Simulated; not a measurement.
# FeSb2 (Pnnm): further runs

The runs below take FeSb2 through band structure, with LDA, r2SCAN.

Program: an electronic-structure code. These are calculated values, not measurements. Logs are shortened: lines on timing, memory, paths and dates and some standing lists are left out, and cuts for length are marked.

## 1. The crystal as given

Symmetry: Pnnm, No. 58, orthorhombic system. Conventional cell: a = 5.823 Å, b = 6.523 Å, c = 3.194 Å, α = 90.00°, β = 90.00°, γ = 90.00°. Sb (site symmetry m) is surrounded by 3 Fe at 2.57 to 2.59 Å and 1 Sb at 2.88 Å. Fe (site symmetry 2/m) is surrounded by 6 Sb at 2.57 to 2.59 Å.

## 2. Band structure, LDA, collinear spin, ferromagnetic start

Input file input.yaml:

```yaml
crystal:
  lattice:
    - [5.823, 0.0, 0.0]
    - [0.0, 6.523, 0.0]
    - [0.0, 0.0, 3.194]
  atoms:
    - { symbol: Sb, position: [0.3118, 0.1437, 0.5] }
    - { symbol: Sb, position: [0.6882, 0.8563, 0.5] }
    - { symbol: Sb, position: [0.8118, 0.3563, 0.0] }
    - { symbol: Sb, position: [0.1882, 0.6437, 0.0] }
    - { symbol: Fe, position: [0.5, 0.5, 0.5], spin: 3.0 }
    - { symbol: Fe, position: [0.0, 0.0, 0.0], spin: 3.0 }
hamiltonian:
  xc: lda
  pseudopotentials: { kind: paw }
magnetization:
  spin_polarized: true
kpoints:
  mp_grid: { grid: [5, 4, 8] }
  band_path:
    path:
      - [[0.0, 0.0, 0.0], [0.0, 0.0, 0.5], [0.5, 0.0, 0.5], [0.5, 0.0, 0.0], [0.0, 0.0, 0.0], [0.0, 0.5, 0.0], [0.0, 0.5, 0.5], [0.5, 0.5, 0.5], [0.5, 0.5, 0.0], [0.0, 0.5, 0.0]]
      - [[0.5, 0.0, 0.0], [0.5, 0.5, 0.0]]
      - [[0.0, 0.5, 0.5], [0.0, 0.0, 0.5]]
      - [[0.5, 0.0, 0.5], [0.5, 0.5, 0.5]]
    npoints: 14
scf:
  occupations: { method: fermi_dirac, width: 0.05 }
  n_extra_bands: 15
output:
  forces: true
  stress: true
  eigenvalues: true
  fatbands: true
```

Potentials or basis: built-in PAW.

Run with:

```
dft run input.yaml --threads 2 --pin off --max-ram 5632MiB --backend cpu --events-out ev --progress --plain --runs-dir out
```

Standard output:

```text
Warning: RAYON_NUM_THREADS=2 ignored (pool sized by the plan → 2); use --threads N
scf.n_extra_bands = 15 over 46 filled bands (N_el = 92.0): the run solves 61 bands
Engine: dft, x86_64-unknown-linux-gnu
Pseudopotentials: kind: paw
Pseudopotential: Sb, paw, valence charge 15, recommended cutoff 420 eV (normal), Sb.paw
Pseudopotential: Fe, paw, valence charge 16, recommended cutoff 420 eV (normal), Fe.paw
Functional definition: SPW92
  exchange = slater_x
  correlation = pw_c
Crystal: 6 atoms, lattice volume = 121.319 Å³
Basis set: ecut = 420 eV, 2381 PW (Γ)
Bands: 61, of which v1, the nominal top of the filled ones, is band 46 counted from 1 (45 counted from 0)
Symmetry: 8 space group operations
Space group: Pnnm (ITA 58), of the structure as read, at distance tolerance 5.0e-5 Å
Magnetic group: BNS 58.393 (UNI 491), of the structure as read, at distance tolerance 5.0e-5 Å
k-points: 45 of 160
Non-local potential: Sb, projectors of the file, l = 0: 2, l = 1: 2, l = 2: 2, l = 3: 2
Non-local potential: Fe, projectors of the file, l = 0: 3, l = 1: 2, l = 2: 3, l = 3: 1
PAW form: soft (Blöchl's): semilocal exchange-correlation on the pseudo side does not see the compensation charge
PAW frozen core: Sb, regenerated for the run's functional, and the local potential with it (the file was generated under x = pbe(κ = 0.804, μ = 0.2195149727645171), c = pbe(β = 0.06672455060314922))
PAW frozen core: Fe, regenerated for the run's functional, and the local potential with it (the file was generated under x = pbe(κ = 0.804, μ = 0.2195149727645171), c = pbe(β = 0.06672455060314922))
PAW one-centre angular grid: Sb, 590 points (default); XC on 64 Gauss nodes
PAW one-centre angular grid: Fe, 590 points (default); XC on 64 Gauss nodes
Initial density: superposition of atomic densities (chi_scale 0.1, normalization cell)
Starting moments: Σ|m| = 6 μB on 2 of 6 sites
Initial wavefunctions: pseudopotential atomic-orbital guess
Functional: x = slater, c = lda
iter 1 solved again at ethr=2.88e-3 eV; its pass at ethr=3.10e-3 eV (dr2=2.65e0 eV) is discarded
SCF iter   1: F=—  HF=-34182.558830 eV  |F-HF|=—  |Δ(HF+E_count)|=         —  Δρ=8.68e-2 (↑8.68e-2 ↓7.82e-2)  dr2=2.68e0  dr2_m=7.16e0  M=2.000 μB ∫|m|=2.901 μB  β_m=0.30  ethr=2.88e-3  ⟨swp⟩=1.9  Hψ=28854  notcnv=0
Mixer restart at iter 1: flushing history
preconditioner: auto → Kerker (q_TF=auto, 2.605 Å⁻¹)  [metal: Δε(μ)=0.005 eV  Ē_g=21.229 eV  σ=0.050 eV  W_gap=0.02  n_scr=38 (ndim 8)  ℏωp=29.4 eV  f_vac=0.000  D(μ)=6.64/eV (n_scr^D=72)]
spin=Collinear: Kerker preconditioning applied to the charge; magnetization (m = ρ↑ − ρ↓) channel mixes plain (no charge-response kernel on spin).
SCF iter   2: F=—  HF=-34182.694818 eV  |F-HF|=—  |Δ(HF+E_count)|=   1.36e-1  Δρ=6.63e-2 (↑5.67e-2 ↓6.63e-2)  dr2=2.77e0  dr2_m=3.96e0  M=1.892 μB ∫|m|=2.735 μB  β_m=0.65  ethr=2.88e-3  ⟨swp⟩=2.0  Hψ=6231  notcnv=0
SCF iter   3: F=—  HF=-34184.461801 eV  |F-HF|=—  |Δ(HF+E_count)|=    1.77e0  Δρ=5.72e-2 (↑5.72e-2 ↓1.99e-2)  dr2=1.43e0  dr2_m=1.38e0  M=0.640 μB ∫|m|=1.133 μB  β_m=0.60  ethr=2.88e-3  ⟨swp⟩=3.3  Hψ=11999  notcnv=0  defer=291
SCF iter   4: F=—  HF=-34183.467638 eV  |F-HF|=—  |Δ(HF+E_count)|=   9.94e-1  Δρ=1.16e-2 (↑1.16e-2 ↓1.11e-2)  dr2=1.47e-1  dr2_m=1.19e-1  M=0.307 μB ∫|m|=0.654 μB  β_m=0.76  ethr=1.56e-3  ⟨swp⟩=2.1  Hψ=11105  notcnv=0  defer=607
SCF iter   5: F=—  HF=-34183.512573 eV  |F-HF|=—  |Δ(HF+E_count)|=   4.49e-2  Δρ=1.57e-2 (↑1.35e-2 ↓1.57e-2)  dr2=1.09e0  dr2_m=8.26e-3  M=0.012 μB ∫|m|=0.073 μB  β_m=0.82  ethr=1.59e-4  ⟨swp⟩=3.0  Hψ=9588  notcnv=0  defer=607  recentre
SCF iter   6: F=—  HF=-34183.708655 eV  |F-HF|=—  |Δ(HF+E_count)|=   1.96e-1  Δρ=1.45e-2 (↑1.45e-2 ↓9.05e-3)  dr2=3.32e-2  dr2_m=1.46e-1  M=0.163 μB ∫|m|=0.377 μB  β_m=0.89  ethr=1.59e-4  ⟨swp⟩=3.0  Hψ=10218  notcnv=0  defer=604
SCF iter   7: F=—  HF=-34183.762283 eV  |F-HF|=—  |Δ(HF+E_count)|=   5.36e-2  Δρ=9.30e-3 (↑9.30e-3 ↓5.77e-3)  dr2=1.41e-2  dr2_m=6.13e-2  M=0.076 μB ∫|m|=0.185 μB  β_m=0.95  ethr=3.61e-5  ⟨swp⟩=2.0  Hψ=10191  notcnv=0  defer=604
SCF iter   8: F=—  HF=-34183.756613 eV  |F-HF|=—  |Δ(HF+E_count)|=   5.67e-3  Δρ=3.30e-3 (↑3.30e-3 ↓1.42e-3)  dr2=4.82e-3  dr2_m=6.09e-3  M=0.026 μB ∫|m|=0.065 μB  β_m=0.97  ethr=1.54e-5  ⟨swp⟩=2.0  Hψ=8173  notcnv=0  defer=604
SCF iter   9: F=—  HF=-34183.755833 eV  |F-HF|=—  |Δ(HF+E_count)|=   7.81e-4  Δρ=3.17e-4 (↑1.99e-4 ↓3.17e-4)  dr2=3.57e-5  dr2_m=6.51e-5  M=0.005 μB ∫|m|=0.011 μB  β_m=0.99  ethr=5.24e-6  ⟨swp⟩=1.5  Hψ=6761  notcnv=0  defer=604
SCF iter  10: F=—  HF=-34183.755836 eV  |F-HF|=—  |Δ(HF+E_count)|=   3.75e-6  Δρ=5.43e-5 (↑3.84e-5 ↓5.43e-5)  dr2=2.95e-6  dr2_m=1.64e-6  M=0.001 μB ∫|m|=0.002 μB  β_m=0.99  ethr=3.88e-8  ⟨swp⟩=2.0  Hψ=9453  notcnv=0  defer=604
SCF iter  11: F=—  HF=-34183.755835 eV  |F-HF|=—  |Δ(HF+E_count)|=   1.24e-6  Δρ=1.20e-5 (↑1.20e-5 ↓1.13e-5)  dr2=9.98e-7  dr2_m=6.42e-9  M=0.000 μB ∫|m|=0.000 μB  β_m=1.00  ethr=3.21e-9  ⟨swp⟩=2.0  Hψ=8883  notcnv=0  defer=604
SCF iter  12: F=—  HF=-34183.755835 eV  |F-HF|=—  |Δ(HF+E_count)|=   1.30e-7  Δρ=2.33e-5 (↑2.33e-5 ↓1.73e-5)  dr2=2.18e-6  dr2_m=1.04e-8  M=0.000 μB ∫|m|=0.000 μB  β_m=1.00  ethr=1.08e-9  ⟨swp⟩=3.0  Hψ=9559  notcnv=0  defer=604
SCF iter  13: F=—  HF=-34183.755835 eV  |F-HF|=—  |Δ(HF+E_count)|=   3.03e-8  Δρ=1.02e-5 (↑1.02e-5 ↓7.09e-6)  dr2=7.57e-8  dr2_m=7.41e-8  M=0.000 μB ∫|m|=0.000 μB  β_m=0.93  ethr=1.08e-9  ⟨swp⟩=2.0  Hψ=6486  notcnv=0  defer=604
SCF iter  14: F=—  HF=-34183.755835 eV  |F-HF|=—  |Δ(HF+E_count)|=   3.44e-9  Δρ=2.19e-6 (↑2.19e-6 ↓6.38e-7)  dr2=5.37e-9  dr2_m=1.68e-9  M=0.000 μB ∫|m|=0.000 μB  β_m=0.97  ethr=8.23e-11  ⟨swp⟩=2.0  Hψ=8189  notcnv=0  defer=604
SCF iter  15: F=—  HF=-34183.755835 eV  |F-HF|=—  |Δ(HF+E_count)|=  5.89e-10  Δρ=6.24e-7 (↑6.24e-7 ↓4.79e-7)  dr2=1.29e-9  dr2_m=1.02e-11  M=-0.000 μB ∫|m|=0.000 μB  β_m=0.98  ethr=5.84e-12  ⟨swp⟩=2.0  Hψ=7968  notcnv=0  defer=604
SCF iter  16: F=-34183.755835 eV  HF=-34183.755835 eV  |F-HF|=2.91e-11  |Δ(HF+E_count)|=  3.64e-11  Δρ=1.22e-7 (↑6.34e-8 ↓1.22e-7)  dr2=3.70e-11  dr2_m=3.52e-12  M=-0.000 μB ∫|m|=0.000 μB  ethr=1.41e-12  ⟨swp⟩=8.2  Hψ=21590  notcnv=0
SCF 1 converged in 16 iterations: F = -34183.755835 eV  dr2 = 3.70e-11
WARN: the starting moments were not kept: the SCF closed with an absolute magnetisation of 8.3e-6 μB, where they sum to 6 μB in size (2 sites). That is at most 0.1 of that sum. Measured as dr2_m measures the in/out step, that magnetisation stands 3.5e-11 eV from none, at or under the dr2_threshold of 1.0e-7 eV: it is no larger than a step whose dr2_m would equal this threshold. The system may hold no moment; this SCF shows only that its start led to no more than that. To try another start: raise the starting moments (crystal.atoms[].spin, magnetization.per_species, magnetization.initial_magnetization, or on a non-collinear deck that types none of these the spinor_matrix: blocks that start its atoms; where the total moment is fixed, keep their sum and leave initial_magnetization as it is; typed ones take the place of any that the run laid by itself, positive ones on a crystal's lanthanoids without a Hubbard term where scf.initial_density.shell_occupations: [] is typed) or, if the notice of its spin-set hold's release reads "site moments contracting" or "site moments show no strong build", lengthen the hold (scf.mixing.spin_hold: { on: { confirm: 4 } }). Each may lead to a state that holds a moment. A second SCF, from the converged charge density, with the starting moments and any scf.initial_density.shell_occupations laid on it anew, would have followed, and was not run: the deck does not ask for one (magnetization.retry_lost_moments is false, the default). To let it run, set magnetization.retry_lost_moments: true and run the deck again, where that key's refused combinations let it; where memory then withholds it, that run's warning says so.
NSCF: frozen V_eff on 172 k-points
SCF converged after 16 iterations
Magnetization: -0.0000 μB (46.0000 up, 46.0000 down)
Absolute magnetization: 0.0000 μB (∫|ρ↑−ρ↓|, with the PAW one-centre terms)
Spin contamination: 0.0000 ħ² per cell (⟨S²⟩ above its minimum at these occupations)
Per-site moments (μB) at R_I (Å): [(2.0007501932754855e-7, 1.0599421150946684), (2.000750191481411e-7, 1.0599421150946684), (2.00075019229041e-7, 1.0599421150946684), (2.0007501893957316e-7, 1.0599421150946684), (-3.0597948382379197e-6, 1.0599421150946684), (-3.059794838692474e-6, 1.0599421150946684)]
Free energy (F): -34183.755835 eV
Harris-Foulkes:  -34183.755835 eV  (|F-HF|=2.91e-11)
Internal energy: -34183.732644 eV  (E = F + TS)
E sigma→0 (E₀):  -34183.744239 eV
Entropy (-TS):   -0.023192 eV (-3.865 meV/atom)
Fermi energy:    13.161087 eV
--- Per-component energies (eV) ---
  E_band       = -1028.938650
  E_kinetic    = 1548.310206
  E_local      = -11030.662361  (includes V_loc(G=0)·N_el)
  E_nonlocal   = 1913.356245
  E_hartree    = 4913.111204
  E_xc         = -789.536575
  E_vxc        = -697.689299  (∫ρ·V_xc dr)
  E_paw        = -20323.162162  (= ΣΔE_a)
  E_vpaw       = -2588.477856  (= ΣTr[D̂ρ^β])
  E_aug_tail   = 0.001615  (compensation charges beyond the density's cutoff)
  E_ewald      = -10418.189181
  E_core_change = 3.038365  (= ΣΔE_core)
  E_smearing   = -0.023192  (= −TS)
  E_closure    = 0.000000  (closes the sum)
  Σ components = -34183.755835   (vs F -34183.755835, Δ=0.00e0)
--- Forces (eV/Å), atoms counted from 1 ---
  atom   1  Sb    -0.33588727     0.15110367     0.00000000
  atom   2  Sb     0.33588727    -0.15110367    -0.00000000
  atom   3  Sb    -0.33588727    -0.15110367     0.00000000
  atom   4  Sb     0.33588727     0.15110367    -0.00000000
  atom   5  Fe     0.00000000     0.00000000    -0.00000000
  atom   6  Fe     0.00000000     0.00000000     0.00000000
  max |Σ_I F_I| component: 5.55e-17 eV/Å
--- Stress (GPa, compression-positive) ---
       -7.409311       0.000000      -0.000000
        0.000000      -7.346245      -0.000000
       -0.000000      -0.000000      -7.762148
  P = ⅓ Tr σ = -7.5059 GPa (-75.059 kbar)
--- Band table (eV; the first three rows and the last of 90) ---
  k-point 0 ↑: bands = ["-72.3948", "-72.3947", "-39.0506", "-39.0505", "-38.9453", "-38.9453", "-38.6529", "-38.6529", "-15.5410", "-15.5322", "-15.4528", "-15.4501", "-15.4352", "-15.4153", "-15.3855", "-15.3731", "-15.3657", "-15.3573", "-15.3569", "-15.3428", "-15.3426", "-15.3411", "-15.3307", "-15.3237", "-15.3097", "-15.2875", "-15.2790", "-15.2601", "0.6044", "3.2314", "3.6303", "4.0604", "7.4171", "8.4856", "9.6345", "10.3131", "10.3559", "11.1275", "11.8036", "12.0834", "12.0967", "12.1317", "12.6205", "12.8680", "12.9004", "12.9642", "14.2477", "15.2492", "17.0415", "17.3173", "17.5690", "17.9550", "19.0425", "19.0532", "19.3654", "20.3542", "21.0822", "22.5350", "22.5477", "23.0283", "23.3450"]
  k-point 1 ↑: bands = ["-72.3946", "-72.3946", "-39.0532", "-39.0531", "-38.9451", "-38.9450", "-38.6527", "-38.6527", "-15.5269", "-15.5188", "-15.4412", "-15.4341", "-15.4315", "-15.4228", "-15.3898", "-15.3789", "-15.3597", "-15.3552", "-15.3519", "-15.3485", "-15.3466", "-15.3439", "-15.3356", "-15.3311", "-15.3080", "-15.2873", "-15.2773", "-15.2602", "0.8332", "3.4221", "3.8287", "4.2452", "7.6691", "8.6779", "9.7181", "10.4459", "10.4931", "11.2180", "11.5635", "12.0617", "12.0738", "12.1105", "12.5962", "12.7188", "12.8120", "12.9281", "13.8272", "14.3779", "16.1587", "16.6506", "17.4639", "17.5943", "17.7569", "17.7923", "19.3387", "20.1540", "21.9636", "22.2976", "22.6437", "22.9117", "23.1603"]
  k-point 2 ↑: bands = ["-72.3942", "-72.3942", "-39.0594", "-39.0593", "-38.9445", "-38.9445", "-38.6522", "-38.6522", "-15.4960", "-15.4905", "-15.4541", "-15.4405", "-15.4005", "-15.3924", "-15.3889", "-15.3867", "-15.3613", "-15.3600", "-15.3540", "-15.3514", "-15.3491", "-15.3416", "-15.3404", "-15.3357", "-15.3035", "-15.2876", "-15.2733", "-15.2608", "1.5100", "3.9375", "4.4048", "4.7751", "8.3991", "9.1535", "9.8512", "10.1495", "10.6251", "10.8615", "11.4709", "11.6669", "11.6772", "12.0087", "12.4569", "12.5225", "12.5438", "12.8050", "13.1889", "14.2435", "14.3292", "15.0749", "15.2335", "17.0489", "17.4830", "18.0623", "18.2284", "19.9169", "20.4314", "20.8883", "21.5427", "21.7677", "22.4603"]
  k-point 44 ↓: bands = ["-72.3937", "-72.3937", "-39.0682", "-39.0682", "-38.9437", "-38.9437", "-38.6515", "-38.6515", "-15.4714", "-15.4714", "-15.4566", "-15.4566", "-15.4163", "-15.4163", "-15.3821", "-15.3821", "-15.3735", "-15.3735", "-15.3424", "-15.3424", "-15.3226", "-15.3226", "-15.3011", "-15.3011", "-15.2904", "-15.2904", "-15.2696", "-15.2696", "4.2117", "4.2117", "5.5535", "5.5535", "7.8739", "7.8739", "8.4236", "8.4236", "10.9930", "10.9930", "11.2035", "11.2035", "12.1802", "12.1802", "12.3705", "12.3705", "13.1471", "13.1471", "13.3338", "13.3338", "15.2389", "15.2389", "15.7467", "15.7467", "16.7081", "16.7081", "18.0861", "18.0861", "18.8294", "18.8294", "20.1100", "20.1100", "20.2749"]
```

It took 3.7 min on 2 threads of AMD EPYC (Zen 3), shared host; peak memory 1.2 GiB.

Results:

| Item | Value |
| --- | --- |
| Free energy | -34183.7558 eV |
| Pressure | -7.5 GPa |
| Largest force | 0.368 eV/Å |
| Band gap along the path | none (metal or under the smearing width) |
| Net moment | 0.00 μB per cell |
| Absolute moment | 0.00 μB per cell |

Forces on the atoms (eV/Å):
```
Sb  -0.336  0.151  0.000
Sb   0.336 -0.151  0.000
Sb  -0.336 -0.151  0.000
Sb   0.336  0.151  0.000
Fe   0.000  0.000  0.000
Fe   0.000  0.000  0.000
```

Levels at the corners of the path, in eV from the Fermi level:
Spin up:
```tsv
point	band 43	band 44	band 45	band 46	band 47	band 48	band 49	band 50
Γ	-0.54	-0.29	-0.26	-0.20	1.09	2.09	3.88	4.16
X	-0.88	-0.88	-0.31	-0.31	0.19	0.19	1.42	1.42
S	-0.79	-0.79	-0.38	-0.38	0.31	0.31	1.25	1.25
Y	-0.42	-0.42	-0.32	-0.32	2.68	2.68	3.36	3.36
Γ	-0.54	-0.29	-0.26	-0.20	1.09	2.09	3.88	4.16
Z	-0.35	-0.35	-0.20	-0.20	2.05	2.05	2.55	2.55
U	-0.86	-0.86	-0.47	-0.47	0.14	0.14	0.65	0.65
R	-0.79	-0.79	0.10	0.10	0.17	0.17	2.10	2.10
T	-0.93	-0.93	-0.28	-0.28	0.98	0.98	3.25	3.25
Z	-0.35	-0.35	-0.20	-0.20	2.05	2.05	2.55	2.55
Y	-0.42	-0.42	-0.32	-0.32	2.68	2.68	3.36	3.36
T	-0.93	-0.93	-0.28	-0.28	0.98	0.98	3.25	3.25
U	-0.86	-0.86	-0.47	-0.47	0.14	0.14	0.65	0.65
X	-0.88	-0.88	-0.31	-0.31	0.19	0.19	1.42	1.42
S	-0.79	-0.79	-0.38	-0.38	0.31	0.31	1.25	1.25
R	-0.79	-0.79	0.10	0.10	0.17	0.17	2.10	2.10
```
Spin down:
```
point  band 44  band 45  band 46  band 47  band 48  band 49
    Γ    -0.29    -0.26    -0.20     1.09     2.09     3.88
    X    -0.88    -0.31    -0.31     0.19     0.19     1.42
    S    -0.79    -0.38    -0.38     0.31     0.31     1.25
    Y    -0.42    -0.32    -0.32     2.68     2.68     3.36
    Γ    -0.29    -0.26    -0.20     1.09     2.09     3.88
    Z    -0.35    -0.20    -0.20     2.05     2.05     2.55
    U    -0.86    -0.47    -0.47     0.14     0.14     0.65
    R    -0.79     0.10     0.10     0.17     0.17     2.10
    T    -0.93    -0.28    -0.28     0.98     0.98     3.25
    Z    -0.35    -0.20    -0.20     2.05     2.05     2.55
    Y    -0.42    -0.32    -0.32     2.68     2.68     3.36
    T    -0.93    -0.28    -0.28     0.98     0.98     3.25
    U    -0.86    -0.47    -0.47     0.14     0.14     0.65
    X    -0.88    -0.31    -0.31     0.19     0.19     1.42
    S    -0.79    -0.38    -0.38     0.31     0.31     1.25
    R    -0.79     0.10     0.10     0.17     0.17     2.10
```

Caveat: the starting moments collapsed, and a magnetic state may lie lower; spin-orbit coupling is left out, which moves the levels of the heavy elements; the PAW data sets come from PBE, with cores solved anew for the run's functional, which leaves a small shift of forces and pressure; the starting moments weren't kept.

## 3. Band structure, r2SCAN, collinear spin, ferromagnetic start

input.yaml, as its differences from that of step 2:

```diff
@@ -13,3 +13,3 @@
 hamiltonian:
-  xc: lda
+  xc: r2scan
   pseudopotentials: { kind: paw }
@@ -33,2 +33,2 @@
   eigenvalues: true
-  fatbands: true
+  fatbands: false
```

Potentials or basis: built-in PAW.

Run with:

```
dft run input.yaml --threads 2 --pin off --max-ram 5632MiB --backend cpu --events-out ev --progress --plain --runs-dir out
```

Wall time 12 min (2 threads of AMD EPYC (Zen 3), shared host); peak memory 2.3 GiB.

Results (log left out):

```yaml
Free_energy: -34967.6366 eV
Pressure: 1.4 GPa
Largest_force: 0.454 eV/Å
Band_gap_on_the_k_mesh: none (metal or under the smearing width)
Net_moment: 2.12 μB per cell
Absolute_moment: 3.53 μB per cell
Site_moments: Sb -0.06; Fe +1.39 μB
```

Forces on the atoms (eV/Å):
```
Sb  -0.452 -0.044  0.000
Sb   0.452  0.044  0.000
Sb  -0.452  0.044  0.000
Sb   0.452 -0.044  0.000
Fe   0.000  0.000  0.000
Fe   0.000  0.000  0.000
```

Stress tensor (GPa, compression positive):
```
-1.43  0.00  0.00
 0.00  0.77  0.00
 0.00  0.00  4.95
```

Levels at the corners of the path, in eV from the Fermi level:
Spin up:
```
point  band 44  band 45  band 46  band 47  band 48  band 49  band 50  band 51
    Γ    -1.75    -1.26    -1.25     0.27     1.99     3.77     3.91     4.52
    X    -1.83    -1.65    -1.65    -1.08    -1.08     0.90     0.90     1.58
    S    -1.98    -1.57    -1.57    -1.01    -1.01     0.58     0.58     3.39
    Y    -1.40    -1.30    -1.30     2.48     2.48     2.98     2.98     3.64
    Γ    -1.75    -1.26    -1.25     0.27     1.99     3.77     3.91     4.52
    Z    -1.57    -1.32    -1.32     1.69     1.69     2.28     2.28     3.14
    U    -2.11    -1.18    -1.18    -0.80    -0.80    -0.09    -0.09     1.47
    R    -1.75    -1.18    -1.18    -0.39    -0.39     1.71     1.71     2.77
    T    -1.29    -1.25    -1.25     0.05     0.05     2.87     2.87     4.33
    Z    -1.57    -1.32    -1.32     1.69     1.69     2.28     2.28     3.14
    Y    -1.40    -1.30    -1.30     2.48     2.48     2.98     2.98     3.64
    T    -1.29    -1.25    -1.25     0.05     0.05     2.87     2.87     4.33
    U    -2.11    -1.18    -1.18    -0.80    -0.80    -0.09    -0.09     1.47
    X    -1.83    -1.65    -1.65    -1.08    -1.08     0.90     0.90     1.58
    S    -1.98    -1.57    -1.57    -1.01    -1.01     0.58     0.58     3.39
    R    -1.75    -1.18    -1.18    -0.39    -0.39     1.71     1.71     2.77
```
Spin down:
```tsv
point	band 41	band 42	band 43	band 44	band 45	band 46	band 47	band 48
Γ	-0.69	-0.27	-0.21	-0.20	0.26	0.73	1.22	1.88
X	-2.29	-2.29	-1.04	-1.04	0.27	0.27	1.36	1.36
S	-2.39	-2.39	-0.86	-0.86	0.28	0.28	1.38	1.38
Y	-0.43	-0.43	-0.31	-0.31	-0.06	-0.06	2.80	2.80
Γ	-0.69	-0.27	-0.21	-0.20	0.26	0.73	1.22	1.88
Z	-0.36	-0.36	-0.35	-0.35	0.42	0.42	2.08	2.08
U	-1.30	-1.30	-0.94	-0.94	-0.69	-0.69	1.15	1.15
R	-1.21	-1.21	-0.48	-0.48	-0.15	-0.15	1.70	1.70
T	-1.02	-1.02	-0.46	-0.46	-0.23	-0.23	1.80	1.80
Z	-0.36	-0.36	-0.35	-0.35	0.42	0.42	2.08	2.08
Y	-0.43	-0.43	-0.31	-0.31	-0.06	-0.06	2.80	2.80
T	-1.02	-1.02	-0.46	-0.46	-0.23	-0.23	1.80	1.80
U	-1.30	-1.30	-0.94	-0.94	-0.69	-0.69	1.15	1.15
X	-2.29	-2.29	-1.04	-1.04	0.27	0.27	1.36	1.36
S	-2.39	-2.39	-0.86	-0.86	0.28	0.28	1.38	1.38
R	-1.21	-1.21	-0.48	-0.48	-0.15	-0.15	1.70	1.70
```

Caveat: the magnetic or orbital state may not be the lowest; spin-orbit coupling is left out, which moves the levels of the heavy elements; only a ferromagnetic start was run, and an antiferromagnetic order may lie lower in energy; the PAW data sets come from PBE, with cores solved anew for the run's functional, which leaves a small shift of forces and pressure.
